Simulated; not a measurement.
Formation energy of SnAs

Computed with an electronic-structure code (plane waves, PAW, 420 eV cutoff): PBE, scalar-relativistic, no spin polarisation, 10×10×10 k-mesh, Gaussian smearing of 0.05 eV; PAW files: the program's generated set soft_2.

The chain of runs began from a cell as deposited in COD, expanded in volume. Of that entry: the entry's cell lengths or inner coordinates differ somewhat from later room-temperature determinations.

The structure is cubic, space group Fm-3m (No. 225). Conventional cell: a = 5.805 Å, b = 5.805 Å, c = 5.805 Å, α = 90.00°, β = 90.00°, γ = 90.00°. Sn (site symmetry m-3m) is surrounded by 6 As at 2.90 Å. As (site symmetry m-3m) has 6 Sn at 2.90 Å as nearest neighbours. (Shells end 15 % past the nearest neighbour.)

The elements were computed in their standard states with the same datasets, cutoff and functional. Tin is taken as white (β) tin. Absolute energies hang on the potentials; compare differences alone.

Energy of the relaxed cell (2 atoms, smearing extrapolated to zero): -10880.459 eV. Elements, in eV/atom: Sn -6024.173, As -4856.136.

Problem. What is the formation energy?

Solution. [-10880.459 − (1 × -6024.173 + 1 × -4856.136)] / 2 = -0.07 eV/atom, or -7 kJ per mole of atoms.

The value is for 0 K, without zero-point energy. A negative value shows stability against the elements alone, not against other compounds or structures.

With 29 valence electrons in the calculation's cell and no magnetic order, the bands, two electrons each, can't all be full or empty: band theory demands a metal.

Spin polarisation wasn't tried.

The PBE single point behind this (2 atoms in its input) took 3.9 s (wall time) on 4 threads of Arm Neoverse V2, with a peak memory of 0.37 GiB. Command: `dft run input.yaml --threads 4 --pin off --max-ram 7168MiB --backend cpu --events-out ev --progress --plain --runs-dir out`. The host was shared, so the time is rough. The program was a development build.
